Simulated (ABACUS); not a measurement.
Runs of ABACUS 3.10.1 on Ge. The structure is cubic, space group Fd-3m (No. 227). The conventional cell has a = 5.658 Å, b = 5.658 Å, c = 5.658 Å, α = 90.00°, β = 90.00°, γ = 90.00°. Ge (site symmetry -43m) is surrounded by 4 Ge at 2.45 Å. 

```csv
task,level,potentials or basis,cell,k mesh,cutoff (eV),threshold of the eigensolver,path,points for each segment of the path,symmetry key,max steps of the relaxation,gap on the mesh (eV),pressure (GPa),V0 of scaled cells (Å³/atom),B0 (GPa)
equation of state,PBEsol,"SSSP 1.3 efficiency PBE, plane waves",as given,6 × 6 × 6,748,-,-,-,1,-,-,-,(b),(a)
single point,MS2,"SG15 ONCV 1.2 PBE, plane waves",as given,5 × 5 × 5,1238,-,-,-,1,-,0.72,39.8,-,-
single point,PBEsol,"SSSP 1.3 efficiency PBE, plane waves",as given,6 × 6 × 6,748,-,-,-,1,-,none,0.7,-,-
single point,SOGGA,"PseudoDojo NC SR 0.4 PBEsol stringent, plane waves",as given,6 × 6 × 6,1687,-,-,-,1,-,0.07,-0.1,-,-
equation of state,SOGGA,"PseudoDojo NC SR 0.4 PBEsol stringent, plane waves",as given,6 × 6 × 6,1687,-,-,-,1,-,-,-,22.61,67
relaxation of cell and atoms,LDA-PW92,"PseudoDojo NC SR 0.4.1 LDA standard, plane waves",relaxed,6 × 6 × 6,1075,-,-,-,1,60,none,0.0,-,-
```

Alike in all rows: no spin polarisation; smearing fermi-dirac 0.05 eV.

Q: Estimate the missing entries.

A: (a) 64; (b) 22.86.

Caveats: the potentials were made for another functional, which shifts forces and pressure (some runs); this crystal is a semiconductor, whose small gap the functional closes, so the metal is an error of the method (some runs); the pressure on the cell as given is tens of GPa (some runs); an odd mesh through Γ misses points on the zone boundary, where band edges often lie (some runs).

A k mesh can miss the band edges, and the runs leave out spin-orbit coupling on Ge.

A gap of «none» marks a metal or a gap under the smearing width.

The runs don't all hold the same shells in valence.

Wall-clock times with 2 atoms in the input, where recorded: LDA-PW92 cell relaxation, 4.7 s; SOGGA band structure, 8.3 s; PBEsol band structure, 11 s; MS2 band structure, 21 s; PBEsol equation of state, 43 s. They ran on 4 MPI ranks of AMD EPYC 9R45 (Zen 5) or Intel Xeon 6975P-C (Granite Rapids). Launch command of the longest: `OMP_NUM_THREADS=1 mpirun -np 4 abacus > log`. The times give a sense of scale, and aren't a controlled comparison. The hosts were shared with other jobs, which can slow a run.
